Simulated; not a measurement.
Write the native input for the program that does the following.

```
Task                : single point
Functional          : LDA
Potentials or basis : all-electron LAPW, scalar-relativistic
Cutoff              : 256 eV (chosen from the basis error)
Basis error allowed : 0.001 eV/atom
k mesh              : 9 × 9 × 8
Occupations         : gaussian, width 0.02 eV
Spin                : no spin polarisation
```

The system is NbRu.

```
Ru Nb
1.0
     3.00000    0.00000    0.00000
     0.00000    3.00000    0.00000
     0.00000    0.00000    3.38000
Ru Nb
1 1
Cartesian
  1.5000 1.5000 1.6900
  0.0000 0.0000 0.0000
```

These files were run (other wordings do the same):

input.yaml

```yaml
crystal:
  lattice:
    - [3.0, 0.0, 0.0]
    - [0.0, 3.0, 0.0]
    - [0.0, 0.0, 3.38]
  atoms:
    - { symbol: Ru, position: [0.5, 0.5, 0.5] }
    - { symbol: Nb, position: [0.0, 0.0, 0.0] }
kpoints:
  mp_grid: { grid: [9, 9, 8] }
scf:
  occupations: { method: gaussian, width: 0.02 }
hamiltonian:
  xc: lda
  pseudopotentials: { kind: all_electron, lapw: { basis_error: 0.001 } }
output:
  forces: true
  stress: true
  eigenvalues: true
```

Potentials or basis: all-electron LAPW, scalar-relativistic.

Command:

```console
$ dft run input.yaml --threads 1 --pin off --max-ram 3072MiB --backend cpu --events-out ev --progress --plain --runs-dir out
```

Results of the run:

```json
{
  "Pressure": "-0.5 GPa",
  "Band gap on the k mesh": "none (metal or under the smearing width)"
}
```

It took 22 s on 1 thread of Arm Neoverse V2, on a shared host, peak memory 0.41 GiB.
